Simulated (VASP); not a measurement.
# KTaO₃: 2 changes to a working input (optical spectrum of independent particles)

KTaO₃, Pm-3m (no. 221), 5 atoms in the cell. PBE, independent-particle dielectric function; PAW potentials Ta_pv, K_sv, O (PBE set).

This input works:

INCAR.step1:
```
PREC = Accurate
ENCUT = 450
ISMEAR = 0
SIGMA = 0.02
EDIFF = 1E-7
LASPH = True
KPAR = 4
LWAVE = False
LCHARG = True
GGA = PE
```

INCAR.step2:
```
PREC = Accurate
ENCUT = 450
ISMEAR = 0
SIGMA = 0.05
EDIFF = 1E-6
LASPH = True
KPAR = 4
LWAVE = False
LCHARG = False
ICHARG = 11
LOPTICS = True
NBANDS = 39
NEDOS = 2000
CSHIFT = 0.1
ALGO = Normal
GGA = PE
```

KPOINTS.step1:
```
k-points
0
Gamma
  7 7 7
```

KPOINTS.step2:
```
Automatic mesh
0
Gamma
  7 7 7
  0 0 0
```

POSCAR:
```
KTaO3
1.0
    3.9883000000      0.0000000000      0.0000000000
    0.0000000000      3.9883000000      0.0000000000
    0.0000000000      0.0000000000      3.9883000000
Ta K O
1 1 3
Direct
    0.0000000000      0.0000000000      0.0000000000
    0.5000000000      0.5000000000      0.5000000000
    0.0000000000      0.0000000000      0.5000000000
    0.0000000000      0.5000000000      0.0000000000
    0.5000000000      0.0000000000      0.0000000000
```

Commands (each step's output is kept before the next begins):
```
cat potpaw_PBE.64/Ta_pv/POTCAR potpaw_PBE.64/K_sv/POTCAR potpaw_PBE.64/O/POTCAR > POTCAR
cp INCAR.step1 INCAR
cp KPOINTS.step1 KPOINTS
mpirun -np 4 vasp_std > vasp.out
cp INCAR.step2 INCAR
cp KPOINTS.step2 KPOINTS
mpirun -np 4 vasp_std > vasp.out
```

Change A:

```
(step 2)
- CSHIFT = 0.1
+ CSHIFT = 1.5
```

Change B:

```
(step 2)
- NBANDS = 39
+ NBANDS = 20
```

How does each of the changed runs end?

## Answer

- A: The run ends normally, but its results are wrong: spectrum (imaginary part of ε) off by up to 72 % of the largest value; ε at zero frequency, electronic 5.072 in place of 5.37. Complex shift far too wide.
- B: The run ends normally, but its results are wrong: ε at zero frequency, electronic 2.457 in place of 5.37; spectrum (imaginary part of ε) off by up to 57 % of the largest value. Too few bands.

CSHIFT broadens the dielectric function.
Transitions to the missing empty bands are left out.

The working inputs serve as the yardstick here. Their own meshes and cutoffs needn't be converged.

Run times: 4 timed runs behind this (inputs of 5 atoms) took 8.8 s to 22 min of wall time each, on 4 MPI ranks of AMD EPYC 9R45 (Zen 5). Among them: PBE relaxation, 22 min. The hosts were shared with other jobs.
